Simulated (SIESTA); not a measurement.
# Ag: equation of state with PBE

Ag:

```
Ag
1.0
     0.00000    2.04275    2.04275
     2.04275    0.00000    2.04275
     2.04275    2.04275    0.00000
Ag
1
Direct
  0.00000 0.00000 0.00000
```

```yaml
Program: SIESTA 5.4.2
Task: equation of state
Functional: PBE
Potentials_or_basis: PseudoDojo 0.4 standard (PBE files, fully relativistic)
Basis: DZP (energy shift 0.002 Ry)
Grid_cutoff: 800 Ry
Energy_shift: 0.002 Ry
k_mesh: 8 × 8 × 8
Occupations: fermi-dirac, width 0.05 eV
Spin: non-collinear spin, zero start, spin-orbit coupling
Starting_moments: "[[0.0, 0.0, 0.0]] μB"
```

```yaml
Equilibrium_volume: "18.04 Å³/atom (rough: see the caveat)"
Bulk_modulus: 84 GPa (rough)
```

Energy against volume, from the lowest point:
```
volume (Å³/atom)  energy (meV/atom)
          16.025              80.67
          16.366              52.78
          16.707              31.54
          17.048              16.74
          17.389               6.83
          17.730               1.40
          18.071               0.00
```

All runs of the series together: 3.7 min on 1 thread of AMD EPYC 9R45 96-Core Processor (Zen 5), with other jobs on the host.

Caveat: the minimum lies near or beyond the end of the volumes run; semicore shells carry a single zeta, which can move pressures by several GPa and volumes by a few percent; the basis of atomic orbitals isn't converged, which shifts pressures, moduli and gaps.
